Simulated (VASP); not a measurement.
NbSb2, 6 atoms in the cell. It takes space group C2/m (No. 12, monoclinic). The conventional cell has a = 10.239 Å, b = 3.632 Å, c = 8.333 Å, α = 90.00°, β = 120.07°, γ = 90.00°. Nb (site symmetry m) is surrounded by 8 Sb at 2.84 to 2.97 Å and 1 Nb at 3.24 Å. Sb (site symmetry m) has 3 Sb at 2.71 to 3.06 Å and 3 Nb at 2.84 to 2.85 Å as nearest neighbours. Around Sb (site symmetry m) lie 5 Nb at 2.91 to 2.97 Å and 3 Sb at 3.25 to 3.28 Å. 

| Property | Result |
| --- | --- |
| Program | VASP 6.6.1 |
| Task | relaxation of cell and atoms |
| Functional | PBEsol |
| Potentials or basis | VASP PAW PBE potentials, release 64 (Nb_sv, Sb) |
| Cutoff | 600 eV |
| k mesh | 12 × 12 × 6 |
| Occupations | methfessel-paxton, width 0.1 eV |
| Spin | no spin polarisation |
| Further INCAR settings | ALGO = Normal; EDIFF = 1e-06; IBRION = 2; EDIFFG = -0.01; NSW = 90; ISIF = 3 |

Potentials or basis: VASP PAW PBE potentials, release 64 (Nb_sv, Sb).

Launch:

```sh
$ cat potpaw_PBE.64/Nb_sv/POTCAR potpaw_PBE.64/Sb/POTCAR > POTCAR
$ mpirun -np 4 vasp_std > vasp.out
```

Hardware: 4 MPI ranks on Intel(R) Xeon(R) 6975P-C (Granite Rapids) (shared host).

Problem. Estimate the wall time of this run.

Solution. Wall time 28 min on 4 MPI ranks on Intel(R) Xeon(R) 6975P-C (Granite Rapids), with other jobs on the host, peak memory 1.1 GiB a rank. Counts: scf iterations 72, k points 242, ion steps 10.
